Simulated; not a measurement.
## Equilibrium volume of ZnAu by functional

```cif
data_structure
_symmetry_space_group_name_H-M 'Pm-3m'
_symmetry_Int_Tables_number 221
_cell_length_a 3.1470
_cell_length_b 3.1470
_cell_length_c 3.1470
_cell_angle_alpha 90.000
_cell_angle_beta 90.000
_cell_angle_gamma 90.000
_cell_volume 31.17
loop_
_atom_site_label
_atom_site_type_symbol
_atom_site_symmetry_multiplicity
_atom_site_Wyckoff_symbol
_atom_site_fract_x
_atom_site_fract_y
_atom_site_fract_z
_atom_site_occupancy
Zn1 Zn 1 b 0.50000 0.50000 0.50000 1
Au1 Au 1 a 0.00000 0.00000 0.00000 1
```

The runs use the primitive cell with vectors (3.147, 0.000, 0.000), (0.000, 3.147, 0.000), (0.000, 0.000, 3.147) Å, to which the k mesh refers.

It takes space group Pm-3m (No. 221, cubic). Conventional cell: a = 3.147 Å, b = 3.147 Å, c = 3.147 Å, α = 90.00°, β = 90.00°, γ = 90.00°. Zn (site symmetry m-3m) has 8 Au at 2.73 Å as nearest neighbours. Au (site symmetry m-3m) has 8 Zn at 2.73 Å as nearest neighbours.

The cell is COD entry 1510322, as deposited and not checked against the literature; nothing was relaxed.

No spin–orbit coupling, which matters for the heavy atoms here.

All-electron LAPW, scalar-relativistic.

The runs use a Γ-centred 12×12×12 k mesh, Fermi–Dirac smearing of 0.05 eV, basis error target 0.5 meV/atom, no spin polarisation.

With PBE, a Birch–Murnaghan fit over five volumes gives V0 = 16.18 Å³/atom, B0 = 116.5 GPa and B0′ = 5.55. At the listed cell (15.58 Å³/atom) the functionals give these pressures:

| functional | P (GPa) |
| --- | --- |
| PBE | 4.87 |
| LDA | -6.84 |
| PBEsol | -2.40 |
| r²SCAN | 0.22 |

Question: Taking the stiffness at this cell, B = B0 + B0′P = 143.5 GPa, to hold for all functionals, estimate each one's zero-pressure volume for this shape.

Answer: Murnaghan's form from the cell, V0 = V (1 − B0′P/B)^(−1/B0′), gives LDA 14.94, PBEsol 15.34, r²SCAN 15.61 Å³/atom, against 16.18 for PBE; in length, LDA -2.6 %, PBEsol -1.8 %, r²SCAN -1.2 % from PBE. Each functional's own stiffness differs, by 20 to 30 % at times, and the shifts of volume are uncertain by as much.

Cost: 8 timed runs behind this (inputs of 2 atoms) took 19 to 81 s of wall time each (median 41 s), on one thread (processor not recorded). The program was a development build.
